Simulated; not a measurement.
MnO2 under changes of volume

One of the cells (10.800 Å³/atom); the others are scaled copies at fixed shape and fractional positions:

```
CELL_PARAMETERS angstrom
1.42843 0.82471 4.58393
-1.42843 0.82471 4.58393
0.00000 -1.64941 4.58393
ATOMIC_POSITIONS crystal
Mn 0.00000 0.00000 0.00000
O 0.73564 0.73564 0.73564
O 0.26436 0.26436 0.26436
```

Measurements of this composition are mostly on another form, of space group No. 136.

| Item | Value |
| --- | --- |
| Program | unnamed code |
| Functional | r2SCAN |
| Potentials or basis | all-electron LAPW, scalar-relativistic |
| Cutoff | 418 eV (chosen from the basis error) |
| Basis error allowed | 0.002 eV/atom |
| k mesh | 11 × 11 × 11 |
| Occupations | fermi-dirac, width 0.05 eV |
| Spin | collinear spin, ferromagnetic start |
| Starting moments | [4.0, 0.0, 0.0] μB |

```tsv
volume (Å³/atom)	energy over the lowest point (meV/atom)	pressure (GPa)	gap on the mesh (eV)	largest force (eV/Å)
10.152	25.02	14.0	1.77	0.907
10.368	9.96	8.5	1.85	0.547
10.584	1.88	3.6	1.92	0.216
10.800	0.00	-0.8	1.99	0.088
11.016	?	?	?	?
11.232	12.37	-8.1	2.10	0.624
11.448	25.47	-11.2	2.04	0.861
```

Problem. What does the run at 11.016 Å³/atom give?

Solution. Energy over the lowest point 3.70 meV/atom; pressure -4.7 GPa; gap on the mesh 2.05 eV; largest force 0.368 eV/Å.

Worked out: A Birch-Murnaghan fit of order 3 (a polynomial in V^(-2/3)) to the other rows has its minimum at 10.76 Å³/atom with B0 = V·E''(V) = 210 GPa and B' = 4.6 at fixed shape and positions, which overstates the stiffness. It gives 3.70 meV/atom at 11.016 Å³/atom, against the run's 3.70, and -dE/dV = -4.7 GPa, against -4.7. A parabola through the other rows of the gap, of slope 1.64 eV per unit of ln V there, gives 2.03 eV, against the run's 2.05.

Energies are extrapolated to zero smearing.

Caveats: an odd mesh through Γ misses points on the zone boundary, where band edges often lie; a cell with one magnetic atom can't hold antiferromagnetic order, which such compounds often take.

The runs don't all hold the same shells in valence.

Timing: 7 timed runs behind this (r2SCAN single point; inputs of 3 atoms) needed 28 to 33 s of wall time each (median 31 s), on 4 threads of Intel Xeon Platinum 8488C (Sapphire Rapids). Launch command: `dft run input.yaml --threads 4 --pin off --max-ram 12288MiB --backend cpu --events-out ev --progress --plain --runs-dir out`. The hosts were shared, and the program was a development build.
